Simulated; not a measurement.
# CrNi (P1): phonons with BLYP

Aim: the phonons of CrNi with BLYP.

Program: an electronic-structure code. These are calculated values, not measurements. Logs are shortened: lines on timing, memory, paths and dates and some standing lists are left out, and cuts for length are marked.

### 1 The cell of the first run

The typed cell holds 2 atoms: a = 4.390 Å, b = 4.390 Å, c = 4.390 Å, α = 32.94°, β = 32.94°, γ = 32.94°.

The cell comes from a database or a generator and needn't be the stable form of this composition.

### 2 Phonons, BLYP, collinear spin, ferromagnetic start (atoms moved at random, drawn with an rms of 0.1 Å)

input.yaml reads:

```yaml
crystal:
  lattice:
    - [1.2444927944, 0.7185082499, 4.1478027932]
    - [-1.2444927944, 0.7185082499, 4.1478027932]
    - [0.0, -1.4370164997, 4.1478027932]
  atoms:
    - { symbol: Ni, position: [0.483322, 0.482504, 0.548691], spin: 1.0 }
    - { symbol: Cr, position: [-0.006018, -0.00597, 0.026707], spin: 3.0 }
kpoints:
  mp_grid: { grid: [9, 9, 9] }
scf:
  occupations: { method: gaussian, width: 0.1 }
hamiltonian:
  xc: blyp
  pseudopotentials: { kind: all_electron, lapw: { basis_error: 0.001 } }
magnetization:
  spin_polarized: true
output: {}
phonons:
  method: fd
  supercell: [1, 1, 1]
```

Potentials or basis: all-electron LAPW, scalar-relativistic.

Launch:

```sh
> dft run input.yaml --threads 2 --pin off --max-ram 6144MiB --backend cpu --events-out ev --progress --plain --runs-dir out
```

The program printed:

```text
Warning: RAYON_NUM_THREADS=2 ignored (pool sized by the plan → 2); use --threads N
LAPW: plane waves up to 9.351 Å⁻¹, error target 1.0e-3 eV per atom; small_component_spin mean_spin; Cr in spheres of 1.207 Å, 14 of its electrons in bands, Dirac shells []; Ni in spheres of 1.207 Å, 18 of its electrons in bands, Dirac shells [] (how accurate: hamiltonian.pseudopotentials.lapw.basis_error, Limitations)
Engine: dft, aarch64-unknown-linux-gnu
Pseudopotentials: kind: all_electron
Pseudopotential: Ni, LAPW, valence charge 18, lapw/all_electron/scalar/gaussian/Ni, Koelling and Harmon's equation, gaussian nucleus
Pseudopotential: Cr, LAPW, valence charge 14, lapw/all_electron/scalar/gaussian/Cr, Koelling and Harmon's equation, gaussian nucleus
Functional definition: BLYP
  parameter beta = 0.0042
  parameter a = 0.04918
  parameter b = 0.132
  parameter c = 0.2533
  parameter d = 0.349
  exchange = b88_x(beta = beta)
  correlation = lyp_c(a = a, b = b, c = c, d = d)
Crystal: 2 atoms, lattice volume = 22.253 Å³
Basis set: ecut = 333.1734055935546 eV, 325 PW (Γ), FFT grids on a1−a3, a2−a3, a3, exchange–correlation at level 2
Bands: 22, of which v1, the nominal top of the filled ones, is band 16 counted from 1 (15 counted from 0)
Symmetry: 1 space group operations
Space group: P1 (ITA 1), of the structure as read, at distance tolerance 2.8e-5 Å
Magnetic group: BNS 1.1 (UNI 1), of the structure as read, at distance tolerance 2.8e-5 Å
k-points: 365 of 729 (time reversal used)
Non-local potential: Ni, projectors of the file, none
Non-local potential: Cr, projectors of the file, none
Initial density: superposition of atomic densities (chi_scale 0.1, normalization cell)
Starting moments: Σ|m| = 4 μB on 2 of 2 sites
Initial wavefunctions: plane waves of lowest kinetic energy (no species holds an atomic orbital)
Functional: x = b88, c = lyp
SCF 1 converged in 16 iterations: F = -69993.775726 eV  dr2 = 2.78e-10
Bands: 20, of which v1, the nominal top of the filled ones, is band 16 counted from 1 (15 counted from 0)
Initial density: read from a saved state, or passed on in memory by an earlier SCF of this step, an earlier step, the calling program or the single point that the run made first
Stability of the state it starts from, as read at its close in the collinear treatment: not read negative (Ritz values of 1 − χ₀K, real part plus size of imaginary part, from 0.44 to 0.53, by its mixing steps under no symmetry); its run was given moments
iter 1 solved again at ethr=1.58e-8 eV; its pass at ethr=1.00e-1 eV (dr2=5.06e-6 eV) is discarded
SCF iter   1: F=—  HF=-69993.775726 eV  |F-HF|=—  |Δ(HF+E_count)|=         —  Δρ=3.45e-7 (↑3.45e-7 ↓3.45e-7)  dr2=2.63e-10  dr2_m=0.00e0  M=0.000 μB ∫|m|=0.000 μB  β_m=0.30  ethr=1.58e-8  ⟨swp⟩=5.4  Hψ=72397  notcnv=0
the basis was enlarged: its passes take 1.3 MiB over the memory plan, 2 of 2 planned eigensolver slots
preconditioner: auto → none  [metal: Δε(μ)=0.008 eV  Ē_g=4.537 eV  σ=0.100 eV  W_gap=0.04  n_scr=2 (ndim 8)  ℏωp=31.5 eV  f_vac=0.000  D(μ)=2.68/eV (n_scr^D=36)]
SCF iter   2: F=—  HF=-69993.775726 eV  |F-HF|=—  |Δ(HF+E_count)|=   4.85e-9  Δρ=1.88e-6 (↑1.88e-6 ↓1.88e-6)  dr2=9.40e-9  dr2_m=0.00e0  M=0.000 μB ∫|m|=0.000 μB  β_m=0.30  ethr=1.56e-12 (applied; sched 1.00e-12)  ⟨swp⟩=4.0  Hψ=29888  notcnv=0
SCF iter   3: F=-69993.775726 eV  HF=-69993.775726 eV  |F-HF|=7.28e-11  |Δ(HF+E_count)|=   1.02e-9  Δρ=1.22e-7 (↑1.22e-7 ↓1.22e-7)  dr2=3.72e-11  dr2_m=0.00e0  M=0.000 μB ∫|m|=0.000 μB  ethr=1.11e-12 (applied; sched 1.00e-12)  ⟨swp⟩=2.0  Hψ=21311  notcnv=0
SCF 2 converged in 3 iterations: F = -69993.775726 eV  dr2 = 3.72e-11
Initial density: handed on by an earlier stage of this run
Initial wavefunctions: plane waves of lowest kinetic energy (no species holds an atomic orbital; no wavefunctions were taken with the density)
iter 1 solved again at ethr=6.30e-8 eV; its pass at ethr=1.00e-1 eV (dr2=2.02e-5 eV) is discarded
SCF iter   1: F=—  HF=-69993.775619 eV  |F-HF|=—  |Δ(HF+E_count)|=         —  Δρ=1.47e-4 (↑1.47e-4 ↓1.47e-4)  dr2=1.49e-5  dr2_m=0.00e0  M=0.000 μB ∫|m|=0.000 μB  β_m=0.30  ethr=6.30e-8  ⟨swp⟩=4.8  Hψ=69582  notcnv=0
[... 12 lines left out ...]
SCF iter   3: F=—  HF=-69993.775683 eV  |F-HF|=—  |Δ(HF+E_count)|=   2.71e-5  Δρ=3.14e-4 (↑3.14e-4 ↓3.14e-4)  dr2=2.63e-4  dr2_m=0.00e0  M=0.000 μB ∫|m|=0.000 μB  β_m=0.32  ethr=2.11e-8  ⟨swp⟩=2.0  Hψ=21324  notcnv=0  recentre
iter 4 solved again at ethr=3.70e-10 eV; its pass at ethr=2.11e-8 eV (dr2=1.18e-7 eV) is discarded
SCF iter   4: F=—  HF=-69993.775656 eV  |F-HF|=—  |Δ(HF+E_count)|=   2.69e-5  Δρ=1.25e-5 (↑1.25e-5 ↓1.25e-5)  dr2=1.19e-7  dr2_m=0.00e0  M=0.000 μB ∫|m|=0.000 μB  β_m=0.48  ethr=3.70e-10  ⟨swp⟩=2.1  Hψ=36073  notcnv=0
[... 94 lines left out ...]
SCF iter   6: F=—  HF=-69993.775252 eV  |F-HF|=—  |Δ(HF+E_count)|=   5.12e-7  Δρ=1.75e-5 (↑1.75e-5 ↓1.75e-5)  dr2=6.89e-7  dr2_m=0.00e0  M=0.000 μB ∫|m|=0.000 μB  β_m=0.38  ethr=6.98e-9  ⟨swp⟩=2.0  Hψ=21309  notcnv=0
SCF iter   7: F=—  HF=-69993.775252 eV  |F-HF|=—  |Δ(HF+E_count)|=   9.37e-9  Δρ=3.46e-6 (↑3.46e-6 ↓3.46e-6)  dr2=2.18e-8  dr2_m=0.00e0  M=0.000 μB ∫|m|=0.000 μB  β_m=0.55  ethr=2.15e-9  ⟨swp⟩=2.0  Hψ=21309  notcnv=0
SCF iter   8: F=-69993.775252 eV  HF=-69993.775252 eV  |F-HF|=1.31e-10  |Δ(HF+E_count)|=   4.92e-9  Δρ=5.76e-7 (↑5.76e-7 ↓5.76e-7)  dr2=3.04e-10  dr2_m=0.00e0  M=0.000 μB ∫|m|=0.000 μB  ethr=6.82e-11  ⟨swp⟩=2.0  Hψ=21309  notcnv=0
SCF 13 converged in 8 iterations: F = -69993.775252 eV  dr2 = 3.04e-10
iter 1 solved again at ethr=5.48e-6 eV; its pass at ethr=1.00e-1 eV (dr2=1.75e-3 eV) is discarded
SCF iter   1: F=—  HF=-69993.775906 eV  |F-HF|=—  |Δ(HF+E_count)|=         —  Δρ=7.36e-4 (↑7.36e-4 ↓7.36e-4)  dr2=1.75e-3  dr2_m=0.00e0  M=0.000 μB ∫|m|=0.000 μB  β_m=0.30  ethr=5.48e-6  ⟨swp⟩=3.7  Hψ=61651  notcnv=0
iter 2 solved again at ethr=1.09e-7 eV; its pass at ethr=5.47e-6 eV (dr2=3.50e-5 eV) is discarded
SCF iter   2: F=—  HF=-69993.775398 eV  |F-HF|=—  |Δ(HF+E_count)|=   5.08e-4  Δρ=1.40e-4 (↑1.40e-4 ↓1.40e-4)  dr2=3.45e-5  dr2_m=0.00e0  M=0.000 μB ∫|m|=0.000 μB  β_m=0.32  ethr=1.09e-7  ⟨swp⟩=2.0  Hψ=36084  notcnv=0
SCF iter   3: F=—  HF=-69993.775391 eV  |F-HF|=—  |Δ(HF+E_count)|=   7.04e-6  Δρ=9.68e-5 (↑9.68e-5 ↓9.68e-5)  dr2=1.72e-5  dr2_m=0.00e0  M=0.000 μB ∫|m|=0.000 μB  β_m=0.36  ethr=1.08e-7  ⟨swp⟩=2.1  Hψ=21346  notcnv=0
SCF iter   4: F=—  HF=-69993.775405 eV  |F-HF|=—  |Δ(HF+E_count)|=   1.41e-5  Δρ=2.42e-4 (↑2.42e-4 ↓2.42e-4)  dr2=1.52e-4  dr2_m=0.00e0  M=0.000 μB ∫|m|=0.000 μB  β_m=0.23  ethr=5.37e-8  ⟨swp⟩=2.0  Hψ=21307  notcnv=0  recentre
SCF iter   5: F=—  HF=-69993.775390 eV  |F-HF|=—  |Δ(HF+E_count)|=   1.47e-5  Δρ=1.67e-5 (↑1.67e-5 ↓1.67e-5)  dr2=1.25e-7  dr2_m=0.00e0  M=0.000 μB ∫|m|=0.000 μB  β_m=0.36  ethr=5.37e-8  ⟨swp⟩=2.0  Hψ=21309  notcnv=0
SCF iter   6: F=—  HF=-69993.775390 eV  |F-HF|=—  |Δ(HF+E_count)|=   2.63e-7  Δρ=6.71e-6 (↑6.71e-6 ↓6.71e-6)  dr2=1.85e-8  dr2_m=0.00e0  M=0.000 μB ∫|m|=0.000 μB  β_m=0.38  ethr=3.91e-10  ⟨swp⟩=3.0  Hψ=22675  notcnv=0
SCF iter   7: F=—  HF=-69993.775390 eV  |F-HF|=—  |Δ(HF+E_count)|=   5.08e-8  Δρ=1.39e-6 (↑1.39e-6 ↓1.39e-6)  dr2=9.91e-10  dr2_m=0.00e0  M=0.000 μB ∫|m|=0.000 μB  β_m=0.46  ethr=5.79e-11  ⟨swp⟩=3.0  Hψ=24153  notcnv=0
SCF iter   8: F=-69993.775390 eV  HF=-69993.775390 eV  |F-HF|=6.40e-10  |Δ(HF+E_count)|=   2.04e-9  Δρ=6.94e-7 (↑6.94e-7 ↓6.94e-7)  dr2=2.31e-10  dr2_m=0.00e0  M=0.000 μB ∫|m|=0.000 μB  ethr=3.10e-12  ⟨swp⟩=3.0  Hψ=22243  notcnv=0
SCF 14 converged in 8 iterations: F = -69993.775390 eV  dr2 = 2.31e-10
SCF converged after 3 iterations
Magnetization: 0.0000 μB (16.0000 up, 16.0000 down)
Absolute magnetization: 0.0000 μB (∫|ρ↑−ρ↓|)
Spin contamination: 0.0000 ħ² per cell (⟨S²⟩ above its minimum at these occupations)
Per-site moments (μB) at R_I (Å): [(0.0, 1.2071579925799425), (0.0, 1.2071579925799425)]
Free energy (F): -69993.775726 eV
Harris-Foulkes:  -69993.775726 eV  (|F-HF|=7.28e-11)
Internal energy: -69993.762322 eV  (E = F + TS)
E sigma→0 (E₀):  -69993.769024 eV
Entropy (-TS):   -0.013404 eV (-6.702 meV/atom)
Fermi energy:    19.802416 eV
--- Per-component energies (eV) ---
  E_band       = -393.138664
  E_kinetic    = 70999.986064
  E_xc         = -3075.376893
  E_electrostatic = -137918.371493  (all electrons and nuclei)
  E_smearing   = -0.013404  (= −TS)
  E_closure    = 0.000000  (closes the sum)
  E_atoms      = -69979.571004  (free atoms, spherical and without spin; not in F)
  Σ components = -69993.775726   (vs F -69993.775726, Δ=0.00e0)
  Basis errors (estimates in eV, not in F): energy 2.1e-4 per atom: plane waves 1.8e-4 (9.5e-5 summed), levels above the bands 0.0e0, relativity 2.0e-7, radial functions 3.5e-5, core shells 2.0e-7; eigenvalues (radial functions only) 4.1e-7; not estimated: angular momenta, meshes, grids; target (lapw.basis_error) 1.0e-3; muffin-tin radii Cr 1.207 Å, Ni 1.207 Å
--- Forces (eV/Å), atoms counted from 1 ---
  atom   1  Ni    -0.00191232     0.08436346     0.00694126
  atom   2  Cr     0.00191232    -0.08436340    -0.00694125
  max |Σ_I F_I| component: 6.64e-8 eV/Å
--- Band table (eV; the first three rows and the last of 730) ---
  k-point 0 ↑: bands = ["-83.3968", "-51.7220", "-44.0434", "-43.7155", "-43.7155", "-23.2459", "-22.6157", "-22.6156", "11.3637", "15.2491", "17.7386", "17.7394", "18.0043", "18.2757", "18.2784", "19.7911", "19.7950", "19.8754", "21.4768", "21.4791"]
  k-point 1 ↑: bands = ["-83.3941", "-51.7033", "-44.0407", "-43.7354", "-43.7204", "-23.2312", "-22.7167", "-22.6385", "11.8194", "15.5579", "17.5776", "17.8910", "17.9118", "18.1496", "18.3151", "19.1509", "19.7275", "20.0258", "21.3813", "22.5786"]
  k-point 2 ↑: bands = ["-83.3875", "-51.6556", "-44.0339", "-43.7854", "-43.7328", "-23.1939", "-22.9687", "-22.6961", "13.0823", "16.2485", "17.0690", "17.3630", "18.0862", "18.2874", "18.4458", "18.7529", "19.4980", "20.7204", "21.1291", "24.3502"]
  k-point 364 ↓: bands = ["-83.3749", "-51.5651", "-44.0210", "-43.8790", "-43.7560", "-23.4291", "-23.1231", "-22.8032", "15.7108", "16.2059", "16.5234", "16.9761", "17.8350", "18.2755", "18.9142", "19.4796", "20.5893", "22.1647", "22.4122", "24.6342"]
--- Phonons: 12 displaced members + reference (amplitude 0.01 Å, Σ member SCF iterations 88) ---
  symmetry images taken by strict's conditions (phonons.symmetry_images: auto; settled by no image being taken that strict refuses)
  ASR residual: 1.642e-3 → 0.000e0 eV/Å²; symmetrization residual: 3.091e-4 eV/Å²
  largest component of a force at the reference: 8.4e-2 eV/Å
  ASR residual per site (eV/Å²): 4.76e-4 1.64e-3
  Γ frequencies (cm⁻¹): 0.00 0.00 0.00 132.31 132.77 282.65
  density of states and harmonic sums: on the 29×29×29 q-mesh, interpolated from the force constants of a 1×1×1 supercell (no non-analytic term)
  largest difference from the sums on the solved wave vectors: F 1.24e-13 eV, S 3.57e-16 and C_V 1.63e-16 eV/K
  zero-point energy: 0.033954 eV/cell   skipped modes (ω ≤ 0): 36585, of them read as no rigid motion or as one in doubt: 36582 (3.000e0 modes/cell left out, lowest 0.00 cm⁻¹)   left out of the sums: 5.00e-1 of the cell's modes: C_V's classical limit lies that fraction below 3 k_B per atom; for a crystal, a wire or a layer, F and S can be off by more, and a phonons.interpolated_qmesh denser along its periods is the remedy for the sampling
```

Run time: 21 min. Hardware: 2 threads of Arm Neoverse V1, shared host; peak memory 1.5 GiB.

What came out:

| Quantity | Value |
| --- | --- |
| Free energy | -69993.7757 eV |
| Largest force | 0.085 eV/Å |
| Band gap on the k mesh | none (metal or under the smearing width) |
| Net moment | 0.00 μB per cell |
| Absolute moment | 0.00 μB per cell |
| Highest phonon frequency at Γ | 283 cm⁻¹ |

Forces in eV/Å, atoms in the order of the input:
```
Ni  -0.002  0.084  0.007
Cr   0.002 -0.084 -0.007
```

Levels at points of the mesh, in eV from the Fermi level:
Spin up:
| k point | band 14 | band 15 | band 16 | band 17 | band 18 | band 19 |
| --- | --- | --- | --- | --- | --- | --- |
| (0.00, 0.00, 0.00) | -1.53 | -1.52 | -0.01 | -0.01 | 0.07 | 1.67 |
Spin down:
```csv
k point,band 14,band 15,band 16,band 17,band 18,band 19
"(0.00, 0.00, 0.00)",-1.53,-1.52,-0.01,-0.01,0.07,1.67
```

Phonon frequencies in cm⁻¹ (negative: imaginary):
| q point | frequencies |
| --- | --- |
| (0.000, 0.000, 0.000) | 0 0 0 132 133 283 |

Caveat: the k mesh is thin for a metal, which can move the energy by tens of meV per atom; a metal's response needs a denser mesh; the starting moments collapsed, and a magnetic state may lie lower; the program listed the state as in doubt.
